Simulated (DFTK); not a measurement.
# TiAs (P6_3/mmc) in DFTK: reference runs

Aim: a first look at TiAs with PBEsol, on the cell as given.

Everything below comes from runs of DFTK 0.8.2. Logs are shortened: lines on timing, memory, paths and dates and some standing lists are left out, and cuts for length are marked.

### Step 1. The crystal as given

It takes space group P6_3/mmc (No. 194, hexagonal). Conventional cell: a = 3.680 Å, b = 3.680 Å, c = 6.024 Å, α = 90.00°, β = 90.00°, γ = 120.00°. Around As (site symmetry -6m2) lie 6 Ti at 2.60 Å. Ti (site symmetry -3m) has 6 As at 2.60 Å as nearest neighbours.

The cell is a database's computed one.

### Step 2. Single point, PBEsol

Contents of run.jl:

```julia
using DFTK
using PseudoPotentialData
using Unitful, UnitfulAtomic
using LinearAlgebra, Printf
include("save.jl")
disable_threading()

# lattice vectors are the columns
lattice = austrip(1u"Å") * [  3.6801875022  -1.8400937511            0.0;
                      0.0   3.1871358676            0.0;
                      0.0            0.0     6.02366704]
symbols   = [:As, :As, :Ti, :Ti]
positions = [[0.3333333333, 0.6666666667, 0.25],
             [0.6666666667, 0.3333333333, 0.75],
             [0.0, 0.0, 0.0],
             [0.0, 0.0, 0.5]]
pseudopotentials = PseudoFamily("dojo.nc.sr.pbesol.v0_4_1.standard.upf")
elements = Dict(s => ElementPsp(s, pseudopotentials) for s in unique(symbols))
atoms    = [elements[s] for s in symbols]

build_model(lattice, positions; symmetries=true) =
    model_DFT(lattice, atoms, positions;
              functionals=PBEsol(),
              temperature=austrip(0.05u"eV"),
              smearing=Smearing.FermiDirac(),
              symmetries)
Ecut  = 42.0  # hartree
kgrid = [8, 8, 5]
tol   = 1e-6
to_GPa = ustrip(uconvert(u"GPa", 1u"hartree/bohr^3"))

model = build_model(lattice, positions)
basis = PlaneWaveBasis(model; Ecut, kgrid)
display(basis)
scfres = self_consistent_field(basis;
                               tol,
                               nbandsalg=AdaptiveBands(model; n_bands_converge=34))
display(scfres.energies)
@printf "Fermi level: %.6f eV\n" ustrip(auconvert(u"eV", something(scfres.εF, NaN)))
forces = compute_forces_cart(scfres)
println("Forces (eV/Å)")
for (s, f) in zip(symbols, forces)
    @printf "%-3s %12.6f %12.6f %12.6f\n" s ustrip.(auconvert.(u"eV/Å", f))...
end
stress = compute_stresses_cart(scfres)
println("Stress (GPa)")
display(round.(stress * to_GPa; digits=4))
println("Levels at the first k-point (eV): ", round.(ustrip.(auconvert.(u"eV", scfres.eigenvalues[1][1:scfres.n_bands_converge])); digits=4))
save_scf!(scfres; forces, stress)
```

Potentials or basis: dojo.nc.sr.pbesol.v0_4_1.standard.upf (PBEsol).

On the command line:

```bash
> julia --threads=1 run.jl  # save.jl only writes the numbers to a file and isn't shown; printed stress counts tension as positive; times include loading and compiling
```

What it wrote:

```text
PlaneWaveBasis discretization:

    Ecut                 : 42.0 Ha
    fft_size             : (48, 48, 72), 165888 total points
    kgrid                : MonkhorstPack([8, 8, 5])
    num.   red. kpoints  : 320
    num. irred. kpoints  : 30

    Discretized Model(gga_x_pbe_sol+gga_c_pbe_sol, 3D):
        lattice (in Bohr)    : [6.95455   , -3.47727  , 0         ]
                               [0         , 6.02281   , 0         ]
                               [0         , 0         , 11.3831   ]
        unit cell volume     : 476.79 Bohr³

        atoms                : As₂Ti₂
        pseudopot. family    : PseudoFamily("dojo.nc.sr.pbesol.v0_4_1.standard.upf")

        num. electrons       : 54
        spin polarization    : none
        temperature          : 0.0018375 Ha
        smearing             : DFTK.Smearing.FermiDirac()

        terms                : Kinetic()
                               AtomicLocal()
                               AtomicNonlocal()
                               Ewald(nothing)
                               PspCorrection()
                               Hartree()
                               Xc(gga_x_pbe_sol, gga_c_pbe_sol)
                               Entropy()
n     Energy            log10(ΔE)   log10(Δρ)   Diag   Δtime
---   ---------------   ---------   ---------   ----   ------
  1   -330.5688905012                   -0.71    6.0    25.8s
  2   -330.5910257734       -1.65       -0.94    1.2    10.0s
  3   -330.6059812305       -1.83       -1.24    4.0    16.0s
  4   -330.6084415311       -2.61       -1.59    2.3    10.9s
  5   -330.6087864609       -3.46       -1.83    1.1    9.47s
  6   -330.6089093789       -3.91       -2.33    2.6    11.2s
  7   -330.6089223640       -4.89       -2.89    2.4    11.8s
  8   -330.6089239129       -5.81       -2.98    2.8    13.8s
  9   -330.6089240624       -6.83       -3.24    1.1    9.51s
 10   -330.6089241242       -7.21       -3.85    1.1    9.44s
 11   -330.6089241363       -7.92       -4.07    2.9    13.9s
 12   -330.6089241372       -9.07       -4.90    1.1    9.68s
 13   -330.6089241374       -9.68       -5.43    3.8    15.7s
 14   -330.6089241374      -11.39       -5.52    2.5    13.9s
 15   -330.6089241374      -11.53       -6.25    1.0    9.56s
Energy breakdown (in Ha):
    Kinetic             199.3259172
    AtomicLocal         -242.0185093
    AtomicNonlocal      -103.5367793
    Ewald               -210.8750607
    PspCorrection       9.8671345
    Hartree             81.0473393
    Xc                  -64.4176653
    Entropy             -0.0013005

    total               -330.608924137368
Fermi level: 8.407527 eV
Forces (eV/Å)
As      0.000003     0.000002     0.000000
As     -0.000000     0.000003     0.000000
Ti      0.000001     0.000001     0.000000
Ti      0.000001     0.000001     0.000000
Stress (GPa)
3×3 StaticArraysCore.SMatrix{3, 3, Float64, 9} with indices SOneTo(3)×SOneTo(3):
 4.0831  0.0     0.0
 0.0     4.0831  0.0
 0.0     0.0     2.369
Levels at the first k-point (eV): [-48.7086, -48.68, -27.0356, -27.0356, -27.0286, -27.0286, -27.0125, -27.0115, -27.0115, -27.0115, -27.0012, -27.0012, -25.1176, -25.1176, -25.1049, -25.0869, -25.0869, -24.8237, -4.4073, -2.3049, 2.4155, 5.5313, 5.5313, 7.0461, 8.187, 8.187, 8.3466, 8.3466, 9.1884, 9.2301, 9.2301, 9.9234, 9.9234, 11.5154]
```

It took 4.8 min on 1 thread of Intel Xeon 6975P-C (Granite Rapids), shared host; peak memory 2.8 GiB.

What came out:

- Free energy: -8996.3271 eV
- Pressure: -3.5 GPa
- Band gap on the k mesh: none (metal or under the smearing width)

Levels at points of the mesh, in eV from the Fermi level:
```tsv
k point	band 25	band 26	band 27	band 28	band 29	band 30
(0.00, 0.00, 0.00)	-0.22	-0.22	-0.06	-0.06	0.78	0.82
(-0.50, 0.00, 0.00)	-2.91	-1.54	-1.43	0.57	1.05	1.07
```
